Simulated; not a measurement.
# ZrO2 (P2_1/c): band structure with PBE+U

Aim: the band structure of ZrO2 with PBE+U.

All numbers are computed with an electronic-structure code; they aren't measurements. Logs are shortened: lines on timing, memory, paths and dates and some standing lists are left out, and cuts for length are marked.

**Measured values to compare with.**

“The Role of Oxygen Vacancies in Phase Transition and the Optical Absorption Properties within Nanocrystalline ZrO2”, 2024, pmc:11173411 quotes, for a bulk crystal of ZrO2: band gap 5.83 eV (direct).

The results are compared with them further down.

### 1 The crystal as given

Symmetry: P2_1/c, No. 14, monoclinic system. The conventional cell has a = 5.149 Å, b = 5.202 Å, c = 5.323 Å, α = 90.00°, β = 99.16°, γ = 90.00°. Zr (site symmetry 1) has 7 O at 2.05 to 2.27 Å as nearest neighbours. O (site symmetry 1) has 3 Zr at 2.05 to 2.16 Å as nearest neighbours. Around O (site symmetry 1) lie 4 Zr at 2.15 to 2.27 Å.

### 2 Band structure, PBE+U

File input.yaml:

```yaml
crystal:
  lattice:
    - [5.1487, 0.0, 0.0]
    - [0.0, 5.2023, 0.0]
    - [-0.8477618041, 0.0, 5.2551587544]
  atoms:
    - { symbol: Zr, position: [0.2762, 0.4603, 0.709] }
    - { symbol: Zr, position: [0.7238, 0.9603, 0.791] }
    - { symbol: Zr, position: [0.7238, 0.5397, 0.291] }
    - { symbol: Zr, position: [0.2762, 0.0397, 0.209] }
    - { symbol: O, position: [0.0694, 0.1685, 0.8463] }
    - { symbol: O, position: [0.9306, 0.6685, 0.6537] }
    - { symbol: O, position: [0.9306, 0.8315, 0.1537] }
    - { symbol: O, position: [0.0694, 0.3315, 0.3463] }
    - { symbol: O, position: [0.449, 0.7441, 0.9792] }
    - { symbol: O, position: [0.551, 0.2441, 0.5208] }
    - { symbol: O, position: [0.551, 0.2559, 0.0208] }
    - { symbol: O, position: [0.449, 0.7559, 0.4792] }
hamiltonian:
  xc: pbe
  pseudopotentials: { kind: paw }
  hubbard: { sites: [{ species: Zr, l: d, u_eff: 1.0 }] }
kpoints:
  mp_grid: { grid: [5, 5, 5] }
  band_path:
    path:
      - [[0.0, 0.0, 0.0], [0.0, 0.0, 0.5], [-0.433986103, 0.0, 0.5714582014], [-0.5, 0.0, 0.5], [-0.5, 0.5, 0.5], [-0.566013897, 0.5, 0.4285417986], [-0.5, 0.5, 0.0], [-0.5, 0.0, 0.0], [-0.566013897, 0.0, 0.4285417986]]
      - [[-0.433986103, 0.5, 0.5714582014], [0.0, 0.5, 0.5], [0.0, 0.5, 0.0]]
      - [[0.0, 0.0, 0.5], [0.0, 0.5, 0.5]]
    npoints: 10
scf:
  occupations: { method: fermi_dirac, width: 0.05 }
  n_extra_bands: 30
output:
  forces: true
  stress: true
  eigenvalues: true
  fatbands: true
```

Potentials or basis: built-in PAW.

The run is started by

```console
dft run input.yaml --threads 4 --pin off --max-ram 11264MiB --backend cpu --events-out ev --progress --plain --runs-dir out
```

Standard output:

```text
Warning: RAYON_NUM_THREADS=4 ignored (pool sized by the plan → 4); use --threads N
Zr: projections on atomic orbitals take those of the free atom [Ar 3d10] 4s2 4p6 4d2 5s2, of charge +0.00 (hamiltonian.pseudopotentials.projection_atoms); the dataset's partial waves leave at most 4.4e-6 of an orbital's norm unspanned inside its sphere
O: projections on atomic orbitals take those of the free atom [He] 2s2 2p4, of charge +0.00 (hamiltonian.pseudopotentials.projection_atoms); the dataset's partial waves leave at most 1.9e-8 of an orbital's norm unspanned inside its sphere
scf.n_extra_bands = 30 over 48 filled bands (N_el = 96.0): the run solves 78 bands
Engine: dft, aarch64-unknown-linux-gnu
Pseudopotentials: kind: paw
Pseudopotential: Zr, paw, valence charge 12, recommended cutoff 420 eV (normal), Zr.paw
Pseudopotential: O, paw, valence charge 6, recommended cutoff 420 eV (normal), O.paw
Functional definition: PBE
  parameter kappa = 0.804
  parameter beta = 0.06672455060314922
  exchange = pbe_x(kappa = kappa, mu = beta*pi^2/3)
  correlation = pbe_c(beta = beta)
Crystal: 12 atoms, lattice volume = 140.760 Å³
Basis set: ecut = 420 eV, 2755 PW (Γ), exchange–correlation on 72×72×72 points (8 copies of the dense FFT grid, shifted against one another)
Bands: 78, of which v1, the nominal top of the filled ones, is band 48 counted from 1 (47 counted from 0)
Symmetry: 4 space group operations
Space group: P21/c (ITA 14), of the structure as read, at distance tolerance 5.2e-5 Å
k-points: 39 of 125
Non-local potential: Zr, projectors of the file, l = 0: 3, l = 1: 2, l = 2: 2, l = 3: 2
Non-local potential: O, projectors of the file, l = 0: 2, l = 1: 2, l = 2: 1
PAW form: soft (Blöchl's): semilocal exchange-correlation on the pseudo side does not see the compensation charge
PAW one-centre angular grid: Zr, 590 points (default); XC on 64 Gauss nodes
PAW one-centre angular grid: O, 110 points (default); XC on 64 Gauss nodes
Initial density: superposition of atomic densities (chi_scale 0.1, normalization cell, long waves of neutral atoms under a Hubbard term (reshape's long-wave potential 0.02 eV rms, cloud 2.41 Å wide))
Initial wavefunctions: pseudopotential atomic-orbital guess
Functional: x = pbe(κ = 0.804, μ = 0.2195149727645171), c = pbe(β = 0.06672455060314922)
SCF iter   1: F=—  HF=-21293.382415 eV  |F-HF|=—  |Δ(HF+E_count)|=         —  Δρ=6.02e-2  dr2=5.18e0  ethr=3.10e-3  ⟨swp⟩=5.1  Hψ=12054  notcnv=0  defer=279
preconditioner: auto → Resta (q_TF=auto, 2.560 Å⁻¹)  ε∞=3.1  [insulator: Δε(μ)=4.022 eV  Ē_g=20.301 eV  σ=0.050 eV  W_gap=1.00  n_scr=34 (ndim 8)  ℏωp=29.4 eV  f_vac=0.000  D(μ)=0.00/eV (n_scr^D=0)  ε∞_Penn≈3.1]
SCF iter   2: F=—  HF=-21292.706923 eV  |F-HF|=—  |Δ(HF+E_count)|=   6.75e-1  Δρ=3.56e-2  dr2=1.19e0  ethr=3.10e-3  ⟨swp⟩=2.3  Hψ=4525  notcnv=0  defer=928
SCF iter   3: F=—  HF=-21292.684101 eV  |F-HF|=—  |Δ(HF+E_count)|=   2.28e-2  Δρ=1.52e-2  dr2=3.76e-1  ethr=1.24e-3  ⟨swp⟩=2.0  Hψ=3282  notcnv=0  defer=928
SCF iter   4: F=—  HF=-21292.694599 eV  |F-HF|=—  |Δ(HF+E_count)|=   1.05e-2  Δρ=3.28e-3  dr2=1.39e-2  ethr=3.91e-4  ⟨swp⟩=2.7  Hψ=4560  notcnv=0  defer=935
SCF iter   5: F=—  HF=-21292.704365 eV  |F-HF|=—  |Δ(HF+E_count)|=   9.77e-3  Δρ=3.03e-3  dr2=1.11e-2  ethr=1.45e-5  ⟨swp⟩=2.0  Hψ=3681  notcnv=0  defer=935
SCF iter   6: F=—  HF=-21292.703222 eV  |F-HF|=—  |Δ(HF+E_count)|=   1.14e-3  Δρ=5.19e-4  dr2=3.15e-4  ethr=1.16e-5  ⟨swp⟩=2.0  Hψ=3484  notcnv=0  defer=935
SCF iter   7: F=—  HF=-21292.703760 eV  |F-HF|=—  |Δ(HF+E_count)|=   5.38e-4  Δρ=8.48e-5  dr2=7.63e-6  ethr=3.28e-7  ⟨swp⟩=2.0  Hψ=3341  notcnv=0  defer=935
SCF iter   8: F=—  HF=-21292.703777 eV  |F-HF|=—  |Δ(HF+E_count)|=   1.69e-5  Δρ=1.59e-5  dr2=3.32e-7  ethr=7.94e-9  ⟨swp⟩=2.0  Hψ=3897  notcnv=0  defer=935
SCF iter   9: F=-21292.703777 eV  HF=-21292.703777 eV  |F-HF|=7.97e-9  |Δ(HF+E_count)|=   5.52e-7  Δρ=4.05e-6  dr2=2.03e-8  ethr=1.04e-10  ⟨swp⟩=11.2  Hψ=16885  notcnv=0
SCF 1 converged in 9 iterations: F = -21292.703777 eV  dr2 = 2.03e-8
NSCF: frozen V_eff on 113 k-points
SCF converged after 9 iterations
Free energy (F): -21292.703777 eV
Harris-Foulkes:  -21292.703777 eV  (|F-HF|=7.97e-9)
Internal energy: -21292.703777 eV  (E = F + TS)
E sigma→0 (E₀):  -21292.703777 eV
Fermi energy:    12.546345 eV
--- Per-component energies (eV) ---
  E_band       = -359.311214
  E_kinetic    = 2753.036920
  E_local      = -5081.891772  (includes V_loc(G=0)·N_el)
  E_nonlocal   = 684.903020
  E_hartree    = 1707.032389
  E_xc         = -1247.952549
  E_vxc        = -1531.260475  (∫ρ·V_xc dr)
  E_hubbard    = 3.344889  (on-site DFT+U / exact-exchange correction)
  E_vhub       = 2.372909  (the Hubbard potential's part of the band-sum identity)
  E_paw        = -13076.006367  (= ΣΔE_a)
  E_vpaw       = -600.557811  (= ΣTr[D̂ρ^β])
  E_aug_tail   = 0.019984  (compensation charges beyond the density's cutoff)
  E_ewald      = -7035.190292
  E_smearing   = -0.000000  (= −TS)
  E_closure    = 0.000000  (closes the sum)
  Σ components = -21292.703777   (vs F -21292.703777, Δ=0.00e0)
--- Forces (eV/Å), atoms counted from 1 ---
  atom   1  Zr    -0.02489192    -0.07224359     0.05161581
  atom   2  Zr     0.02489192    -0.07224359    -0.05161581
  atom   3  Zr     0.02489192     0.07224359    -0.05161581
  atom   4  Zr    -0.02489192     0.07224359     0.05161581
  atom   5  O     -0.03034520     0.00442745    -0.05509484
  atom   6  O      0.03034520     0.00442745     0.05509484
  atom   7  O      0.03034520    -0.00442745     0.05509484
  atom   8  O     -0.03034520    -0.00442745    -0.05509484
  atom   9  O     -0.03118824    -0.10550599    -0.01198141
  atom  10  O      0.03118824    -0.10550599     0.01198141
  atom  11  O      0.03118824     0.10550599     0.01198141
  atom  12  O     -0.03118824     0.10550599    -0.01198141
  max |Σ_I F_I| component: 1.04e-17 eV/Å
--- Stress (GPa, compression-positive) ---
        5.965487       0.000000      -0.246845
        0.000000       6.426423       0.000000
       -0.246845       0.000000       5.655733
  P = ⅓ Tr σ = 6.0159 GPa (60.159 kbar)
--- Band table (eV; the first three rows and the last of 39) ---
  k-point 0: bands = ["-37.1081", "-37.0453", "-37.0371", "-37.0368", "-15.7310", "-15.6722", "-15.6657", "-15.3300", "-15.2493", "-15.1944", "-15.1382", "-15.1065", "-15.0683", "-15.0360", "-14.9937", "-14.9180", "-7.0214", "-5.9933", "-5.8373", "-5.7548", "-5.1831", "-5.1245", "-4.9290", "-4.8273", "5.6205", "5.6488", "6.0782", "6.2044", "6.2200", "6.5886", "7.4027", "7.5582", "7.8172", "8.0164", "8.0789", "8.1377", "8.7221", "8.7652", "8.8403", "8.8735", "8.9807", "9.4220", "9.5141", "9.8044", "10.0303", "10.1093", "10.3961", "10.6231", "14.7984", "15.1704", "15.4172", "15.6972", "15.7829", "16.1516", "16.2474", "16.5363", "16.5876", "17.0675", "17.0961", "17.2123", "17.4691", "17.6598", "17.9860", "18.7244", "18.7557", "19.0568", "19.7800", "19.9717", "20.4060", "22.6103", "22.8951", "23.0146", "23.7989", "23.9980", "24.9613", "25.0747", "25.3271", "25.5623"]
  k-point 1: bands = ["-37.1021", "-37.0505", "-37.0378", "-37.0375", "-15.6940", "-15.6369", "-15.6089", "-15.3709", "-15.3043", "-15.1626", "-15.1349", "-15.1276", "-15.0732", "-15.0345", "-15.0026", "-14.9768", "-6.8642", "-5.9488", "-5.8228", "-5.7446", "-5.2440", "-5.1744", "-5.0077", "-4.8660", "5.7160", "5.8344", "6.1598", "6.3231", "6.4629", "6.7047", "7.2702", "7.5149", "7.6651", "7.9026", "8.0705", "8.2567", "8.4067", "8.6518", "8.7263", "8.9940", "9.0911", "9.2399", "9.4277", "9.7999", "9.9384", "10.0623", "10.2747", "10.4699", "14.8475", "15.1777", "15.2315", "15.6761", "15.9956", "16.1540", "16.4421", "16.4926", "16.7339", "16.8467", "17.2330", "17.5072", "17.6329", "17.8145", "18.0012", "18.6878", "18.7238", "19.1333", "19.5728", "20.0137", "20.3033", "21.7114", "23.0725", "23.3225", "24.0397", "24.0814", "24.7629", "25.3506", "25.5779", "25.6883"]
  k-point 2: bands = ["-37.0860", "-37.0660", "-37.0386", "-37.0383", "-15.5910", "-15.5518", "-15.4914", "-15.4390", "-15.4120", "-15.2432", "-15.1172", "-15.1068", "-15.0957", "-15.0670", "-15.0287", "-15.0220", "-6.4599", "-5.9910", "-5.8460", "-5.7860", "-5.2634", "-5.1662", "-5.1650", "-4.9985", "5.9838", "6.2182", "6.3391", "6.5469", "6.9657", "7.0073", "7.1264", "7.1737", "7.2986", "7.8691", "7.9272", "8.0295", "8.1725", "8.5011", "8.5581", "8.9994", "9.0364", "9.2533", "9.3297", "9.7139", "9.9084", "9.9447", "10.1007", "10.2207", "14.9569", "15.0874", "15.2656", "15.4311", "16.1861", "16.2053", "16.6376", "16.6826", "16.7347", "16.7786", "17.3538", "17.5589", "18.1264", "18.1437", "18.3459", "18.6234", "18.6641", "19.0896", "19.4536", "20.0058", "20.1712", "20.5119", "23.3217", "23.7175", "23.9898", "24.4858", "24.5960", "25.1360", "25.7878", "26.0543"]
  k-point 38: bands = ["-37.0741", "-37.0636", "-37.0443", "-37.0410", "-15.6681", "-15.6337", "-15.5647", "-15.5002", "-15.3029", "-15.2052", "-15.1345", "-15.0982", "-15.0494", "-15.0313", "-14.9985", "-14.9758", "-6.3545", "-6.1180", "-5.8591", "-5.8144", "-5.2769", "-5.2368", "-4.9967", "-4.9828", "6.1563", "6.3099", "6.5217", "6.5509", "6.6870", "6.9075", "7.0606", "7.0983", "7.5150", "7.8538", "7.9994", "8.2914", "8.3543", "8.4245", "8.7765", "9.0028", "9.0874", "9.3338", "9.4059", "9.4436", "9.6918", "9.7421", "9.8592", "9.9929", "14.9223", "15.0437", "15.3222", "15.5477", "16.0007", "16.0468", "16.1784", "16.2999", "16.5170", "16.7206", "17.2678", "17.5177", "17.8234", "17.9106", "18.5464", "19.0165", "19.2167", "19.4450", "19.7871", "20.0012", "20.7926", "21.4134", "21.7762", "22.1753", "23.4738", "23.7209", "24.4065", "24.7903", "26.4626", "26.6665"]
Occupation matrices written to <dir>
```

Wall time 27 s (4 threads of Arm Neoverse V2, shared host); peak memory 1.4 GiB.

What came out:

| Quantity | Value |
| --- | --- |
| Free energy | -21292.7038 eV |
| Pressure | 6.0 GPa |
| Largest force | 0.111 eV/Å |
| Band gap on the k mesh | 3.84 eV, indirect (least direct gap 3.90 eV) |
| Band gap along the path | 3.82 eV, indirect (least direct gap 3.87 eV) |

Forces on the atoms (eV/Å):
```
Zr  -0.025 -0.072  0.052
Zr   0.025 -0.072 -0.052
Zr   0.025  0.072 -0.052
Zr  -0.025  0.072  0.052
O   -0.030  0.004 -0.055
O    0.030  0.004  0.055
O    0.030 -0.004  0.055
O   -0.030 -0.004 -0.055
O   -0.031 -0.106 -0.012
O    0.031 -0.106  0.012
O    0.031  0.106  0.012
O   -0.031  0.106 -0.012
```

Levels at the corners of the path, in eV from the valence-band top:
```csv
point,band 44,band 45,band 46,band 47,band 48,band 49,band 50,band 51,band 52,band 53
Γ,-0.82,-0.59,-0.51,-0.23,0.00,4.18,4.55,4.79,5.07,5.16
Y,-1.02,-0.78,-0.78,-0.46,-0.46,4.40,4.40,4.71,4.71,5.59
H,-1.10,-1.01,-0.72,-0.63,-0.34,3.95,4.12,4.97,5.02,5.17
C,-1.24,-0.94,-0.94,-0.48,-0.48,4.02,4.02,5.02,5.02,5.26
E,-1.19,-1.01,-1.01,-0.70,-0.70,4.25,4.25,4.77,4.77,5.17
M1,-1.23,-1.00,-1.00,-0.68,-0.68,4.26,4.26,4.79,4.79,5.15
A,-1.36,-0.94,-0.94,-0.57,-0.57,4.43,4.43,4.76,4.76,5.51
X,-0.89,-0.73,-0.55,-0.42,-0.07,3.82,4.68,4.73,4.90,5.31
H1,-1.10,-1.01,-0.72,-0.63,-0.34,3.95,4.12,4.97,5.02,5.17
M,-1.23,-1.00,-1.00,-0.68,-0.68,4.26,4.26,4.79,4.79,5.15
D,-0.89,-0.89,-0.89,-0.65,-0.65,4.52,4.52,4.68,4.68,5.32
Z,-1.04,-0.81,-0.81,-0.44,-0.44,4.64,4.64,5.04,5.04,5.39
Y,-1.02,-0.78,-0.78,-0.46,-0.46,4.40,4.40,4.71,4.71,5.59
D,-0.89,-0.89,-0.89,-0.65,-0.65,4.52,4.52,4.68,4.68,5.32
```

Eigenvalues of the final occupation matrices:
| site | spin | trace | eigenvalues |
| --- | --- | --- | --- |
| site 1 | 1 | 1.08 | 0.16 0.17 0.21 0.26 0.27 |
| site 2 | 1 | 1.08 | 0.16 0.17 0.21 0.26 0.27 |
| site 3 | 1 | 1.08 | 0.16 0.17 0.21 0.26 0.27 |
| site 4 | 1 | 1.08 | 0.16 0.17 0.21 0.26 0.27 |

Caveat: the pressure holds a Pulay correction of +0.7 GPa for the finite cutoff.

### 3 How close it comes

Step 2. Measured gap of ZrO2: 5.83 eV (direct; quoted in “The Role of Oxygen Vacancies in Phase Transition and the Optical Absorption Properties within Nanocrystalline ZrO2”, 2024, pmc:11173411). This calculation gives 3.82 eV (-2.01 eV). Spin-orbit coupling on Zr is left out. The value is that of PBE+U, without temperature or zero-point motion.
